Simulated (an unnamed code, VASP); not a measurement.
# CsO2: VASP beside the unnamed code, part 2 of 2

Aim: how closely do two programs agree when they are given the same cell, functional and k mesh? The two relaxations start from unlike cells of this crystal (the structure described is the unnamed code's start), so only their ends are compared.

VASP 6.6.1 and the unnamed code.

So far: The starting structure; VASP: relaxation of cell and atoms, PBEsol; the unnamed code: relaxation of cell and atoms, PBEsol; Comparison.

## 5. The unnamed code: relaxation of cell and atoms, LDA

Level of this step: the unnamed code beside VASP: Kohn-Sham DFT, plane waves, LDA (unnamed code).

The relaxed volume is the usual yardstick between codes: in a stiff, nearly cubic crystal its relative difference is about their pressure difference at one cell divided by the bulk modulus.

The two relaxations start from unlike cells of this crystal, so only their ends are compared.

input.yaml reads:

```yaml
crystal:
  lattice:
    - [-2.2385, 2.2385, 3.675]
    - [2.2385, -2.2385, 3.675]
    - [2.2385, 2.2385, -3.675]
  atoms:
    - { symbol: Cs, position: [0.0, 0.0, 0.0] }
    - { symbol: O, position: [0.4189, 0.4189, 0.0] }
    - { symbol: O, position: [0.5811, 0.5811, 0.0] }
kpoints:
  mp_grid: { grid: [12, 12, 12] }
hamiltonian:
  xc: lda
scf:
  occupations: { method: gaussian, width: 0.1 }
output:
  forces: true
  stress: true
  eigenvalues: true
relax:
  adjacent_minimum: "off"
  f_tol: 0.005
  max_steps: 60
  cell: { stress_tol: 0.03 }
```

On the command line:

```bash
$ dft run input.yaml --threads 4 --pin off --max-ram 8192MiB --backend cpu --events-out ev --progress --plain --runs-dir out
```

Numbers of over 12 decimals in the logs are rounded to 6 here.

The log of the run:

```text
[...]
Crystal: 3 atoms, lattice volume = 73.660 Å³
Basis set: ecut = 420 eV, 1461 PW (Γ)
Bands: 15, of which v1, the nominal top of the filled ones, is band 11 counted from 1 (10 counted from 0)
Symmetry: 16 space group operations
[...]
k-points: 163 of 1728
[...]
--- Relaxed structure (9 steps of the walk, 9 accepted, 3 SCFs on fresh bases) ---
[...]
cell:  # Å, volume = 61.4852 Å³
    - [-2.101860, 2.101860, 3.479387]
    - [2.101860, -2.101860, 3.479387]
    - [2.101860, 2.101860, -3.479387]
  atoms:
    - { symbol: Cs, position: [2.9625025347960015e-19, 2.9625025347960015e-19, 0] }
    - { symbol: O, position: [0.405782, 0.405782, 0] }
    - { symbol: O, position: [0.594218, 0.594218, 0] }
[key lines of the parts left out:]
SCF converged after 5 iterations
Free energy (F): -6612.779571 eV
Fermi energy:    4.959995 eV
P = ⅓ Tr σ = -0.0050 GPa (-0.050 kbar)
```

Elapsed: 28 s, on 4 threads of Arm Neoverse V2, shared host; peak memory 0.49 GiB.

## 6. VASP: relaxation of cell and atoms, LDA

Its own start cell and the same functional (in two slightly different forms), mesh and smearing now go to VASP, with its own data sets.

INCAR reads:

```
SYSTEM = CsO2
PREC = Accurate
ENCUT = 600
EDIFF = 1E-07
NELM = 120
ISMEAR = 0
SIGMA = 0.1
LREAL = .FALSE.
ALGO = Normal
GGA = PW92
NBANDS = 16
LORBIT = 11
LWAVE = .FALSE.
LCHARG = .FALSE.
ISIF = 3
IBRION = 2
NSW = 80
EDIFFG = -0.005
LASPH = .TRUE.
GGA_COMPAT = .FALSE.
NELMIN = 4
KPAR = 2
```

POSCAR reads:

```
CsO2
1.0
   -2.1022992662      2.1022992662      3.4842761224
    2.1022992662     -2.1022992662      3.4842761224
    2.1022992662      2.1022992662     -3.4842761224
Cs O
1 2
Direct
    0.0000000000      0.0000000000      0.0000000000
    0.4048679922      0.4048679922      0.0000000000
    0.5951320078      0.5951320078      0.0000000000
```

KPOINTS reads:

```
Automatic mesh
0
Gamma
12 12 12
0 0 0
```

Potentials, in the order of the species: Cs_sv and O (LDA family, release 64).

On the command line:

```bash
$ mpirun -np 2 vasp_std
```

The log of the run:

```text
[banner, memory and clock lines left out]
running    2 mpi-ranks, on    1 nodes
[...]
[... a notice as in an earlier step ...]

 LDA part: xc-table for (Slater(with rela. corr.)+PW92), standard interpolation
 POSCAR, INCAR and KPOINTS ok, starting setup
[...]
entering main loop
       N       E                     dE             d eps       ncg     rms          rms(c)
DAV:   1     0.128756385700E+03    0.12876E+03   -0.11533E+04  5216   0.131E+03
DAV:   2    -0.866935660252E+01   -0.13743E+03   -0.13409E+03  7016   0.246E+02
DAV:   3    -0.157732022541E+02   -0.71038E+01   -0.70487E+01  6856   0.625E+01
DAV:   4    -0.158138608484E+02   -0.40659E-01   -0.40632E-01  6336   0.522E+00
[...]
DAV:  12    -0.148378337188E+02   -0.20674E-05   -0.31627E-05  6656   0.392E-02    0.514E-03
DAV:  13    -0.148378333186E+02    0.40019E-06   -0.29344E-06  7456   0.135E-02    0.130E-03
DAV:  14    -0.148378333278E+02   -0.91720E-08   -0.49046E-07  6728   0.505E-03
   1 F= -.14837833E+02 E0= -.14817184E+02  d E =-.148378E+02
[... from here on, the cycles between the ionic steps are left out ...]
   2 F= -.14837798E+02 E0= -.14817137E+02  d E =0.357301E-04
   3 F= -.14837837E+02 E0= -.14817185E+02  d E =-.340304E-05
   4 F= -.14837841E+02 E0= -.14817202E+02  d E =-.418582E-05
 trial-energy change:   -0.000004  1 .order   -0.000004   -0.000005   -0.000003
 step:   1.7429(harm=  1.7429)  dis= 0.00026  next Energy=   -14.837842 (dE=-0.559E-05)
 reached required accuracy - stopping structural energy minimisation
```

Hardware: 2 MPI ranks of Intel Xeon Platinum 8488C (Sapphire Rapids), shared host.

From OUTCAR (step 6):

```text
  Total        0.0037527      0.0037527     -0.0100509      0.0000000      0.0000000      0.0000000
  in kB        0.0975928      0.0975928     -0.2613866      0.0000000      0.0000000      0.0000000
  external PRESSURE =      -0.0220670 kB  Pullay stress =       0.0000000 kB

 POSITION                                       TOTAL-FORCE (eV/Angst)
 -----------------------------------------------------------------------------------
      2.10266      2.10266     -3.48365         0.000000      0.000000      0.000000
      0.00000      0.00000      2.82053        -0.000000     -0.000000      0.001035
      0.00000      0.00000      4.14678         0.000000      0.000000     -0.001035
 -----------------------------------------------------------------------------------
    total drift:                                0.000000      0.000000     -0.000000

  FREE ENERGIE OF THE ION-ELECTRON SYSTEM (eV)
  ---------------------------------------------------
  free  energy   TOTEN  =       -14.8378409167 eV

  energy  without entropy=      -14.7965621818  energy(sigma->0) =      -14.81720155

[... 2 parts as in an earlier step ...]

[... 2 further parts left out ...]
[key lines of the parts left out:]
E-fermi :   0.9410
```

## 7. Side by side

What differs besides the data sets and the points named for the pairs above, as far as they apply: VASP's log shows a relativistic correction to its local exchange, the unnamed code's none. Total energies have different zeros and are not compared.

The two programs side by side:

| quantity | unnamed code | VASP | difference |
| --- | --- | --- | --- |
| volume (Å³) | 61.49 | 61.61 | -0.20 % |
| edge a after relaxation, in the typed setting (Å) | 4.576 | 4.580 | -0.09 % |

## 8. Summary of results

```json
{"difference in volume (relaxation of cell and atoms, PBEsol)": "0.26 %", "difference in volume (relaxation of cell and atoms, LDA)": "-0.20 %"}
```

What this shows: The difference in volume is 0.26 % (relaxation of cell and atoms, PBEsol), within the 1.2 % picked in this series as the mark of a large difference, as far as the stopping tolerances let one tell. How closely two codes agree says nothing of how well the functional describes the real material.

[Lines on the potential files, build, host, timing and source positions are cut from VASP's logs without a mark.]

[Logs are printed without paths, hosts, clocks, repeated set-up lines and the standing remarks that a program may print on its own settings, such as how far it seeks lower states.]

[Hosts, paths, dates, database ids (printed as entryN), source tags and the programs' standing remarks are cut or masked in the printed files.]

[VASP runs that did not converge can be left out without a line of their own.]
